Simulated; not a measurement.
Input and command of a plane-wave DFT calculation:

```yaml
crystal:
  lattice:
    - [-5.0606448874, 0.0, 0.0074576469]
    - [0.0, -2.9532442752, 0.0]
    - [1.6432565556, 0.0, 14.3312590701]
  atoms:
    - { symbol: Ti, position: [0.1512462858, 0.75, 0.2011050564] }
    - { symbol: Ti, position: [0.6012462858, 0.75, 0.7011050564] }
    - { symbol: Ti, position: [0.6540921977, 0.75, 0.8829829503] }
    - { symbol: Ti, position: [0.2040921977, 0.75, 0.3829829503] }
    - { symbol: Ti, position: [0.7215078023, 0.25, 0.3610170497] }
    - { symbol: Ti, position: [0.1715078023, 0.25, 0.8610170497] }
    - { symbol: Ti, position: [0.3243537142, 0.25, 0.0428949436] }
    - { symbol: Ti, position: [0.7743537142, 0.25, 0.5428949436] }
    - { symbol: O, position: [0.3340652784, 0.25, 0.2942833664] }
    - { symbol: O, position: [0.7840652784, 0.25, 0.7942833664] }
    - { symbol: O, position: [0.0251068663, 0.25, 0.1240831033] }
    - { symbol: O, position: [0.4751068663, 0.25, 0.6240831033] }
    - { symbol: O, position: [0.8715540229, 0.75, 0.286938514] }
    - { symbol: O, position: [0.3215540229, 0.75, 0.786938514] }
    - { symbol: O, position: [0.5040459771, 0.25, 0.957061486] }
    - { symbol: O, position: [0.0540459771, 0.25, 0.457061486] }
    - { symbol: O, position: [0.4504931337, 0.75, 0.1199168967] }
    - { symbol: O, position: [0.9004931337, 0.75, 0.6199168967] }
    - { symbol: O, position: [0.0415347216, 0.75, 0.9497166336] }
    - { symbol: O, position: [0.5915347216, 0.75, 0.4497166336] }
basis:
  ecutwfc: 420
kpoints:
  mp_grid: { grid: [7, 11, 3] }
hamiltonian:
  xc: pbesol
scf:
  occupations: { method: gaussian, width: 0.03 }
output:
  forces: true
  stress: true
  eigenvalues: true
  write_density: true
  write_potential: true
  elf: true
  volumetric_format: npy
```

```bash
dft run input.yaml --threads 2 --pin off --max-ram 5120MiB --backend cpu --events-out ev --progress --plain --runs-dir out
```

Processor: AMD EPYC 9R45 96-Core Processor (Zen 5), 2 threads, on a host shared with other jobs.

Problem. Estimate time, memory and problem size.

Solution. About 43 s on 2 threads of AMD EPYC 9R45 96-Core Processor (Zen 5), on a shared host, peak memory 1.3 GiB. It solves 104 bands at 66 k points (the mesh reduced by symmetry) with about 4165 plane waves, in 11 SCF iterations.
